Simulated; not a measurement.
# Calculated core-electron binding energies for Al₂ZnS₄

Cell: a Materials Project structure (computed, not necessarily an observed phase); a hole's nearest image is 7.1 Å away.

```cif
data_Al2ZnS4
_symmetry_space_group_name_H-M 'Fd-3m:1'
_symmetry_Int_Tables_number 227
_cell_length_a 10.0086
_cell_length_b 10.0086
_cell_length_c 10.0086
_cell_angle_alpha 90.000
_cell_angle_beta 90.000
_cell_angle_gamma 90.000
loop_
_atom_site_label
_atom_site_type_symbol
_atom_site_symmetry_multiplicity
_atom_site_Wyckoff_symbol
_atom_site_fract_x
_atom_site_fract_y
_atom_site_fract_z
Al1 Al 16 c 0.3750 0.3750 0.1250
Zn5 Zn 8 b 0.2500 0.2500 0.7500
S7 S 32 e 0.3844 0.6156 0.1156
```

One atom of each set is listed; the run and its k-mesh use a cell of 14 atoms with edges of 7.08, 7.08, 7.08 Å.

Level of theory: DFT, PBE, plane waves and PAW, scalar-relativistic, 420 eV cutoff, Γ-centred 4×4×4 k-points, fixed occupations.

Each value is a total-energy difference between the cell with one core hole and the ground state (ΔSCF), counted from the top of the valence band. The valence electrons get no spin in the cell with the hole, so they can't polarise against the unpaired core electron; that puts absolute values high, by some tenths of an eV and in some cases by about 1 eV. The periodic images are corrected with the calculated ε∞ = 6.36.

Question: What binding energies does the calculation give for Al 2p, Zn 2p, S 2p?

Answer: 

```json
{"line": "Al 2p", "atom": "1", "first shell": "6 S at 2.41 Å", "E_B (eV)": "73.2", "j = l + ½ / j = l − ½ (eV)": "73.1 / 73.5"}
{"line": "Zn 2p", "atom": "5", "first shell": "4 S at 2.33 Å", "E_B (eV)": "1025.2", "j = l + ½ / j = l − ½ (eV)": "1017.4 / 1040.8"}
{"line": "S 2p", "atom": "7", "first shell": "1 Zn at 2.33 Å, 3 Al at 2.41 Å", "E_B (eV)": "161.0", "j = l + ½ / j = l − ½ (eV)": "160.6 / 161.8"}
```

For p, d and f shells E_B is the weighted mean of the two lines, whose splitting comes from the free atom's Dirac orbitals.

The program doubts some values: the cell is too small to check the potential alignment. Absolute PBE values can be off by an eV or more. Multiplets, satellites and widths aren't calculated.

The run took 68 s of wall time (68 s of CPU time) and 0.7 GiB at its peak, on 1 thread of Intel Xeon Platinum 8259CL CPU @ 2.50GHz (Skylake/Cascade Lake) (x86_64; 44 cores open to the job, memory cap 2.5 GiB, no GPU), a shared host with a load of 0.6 a core.
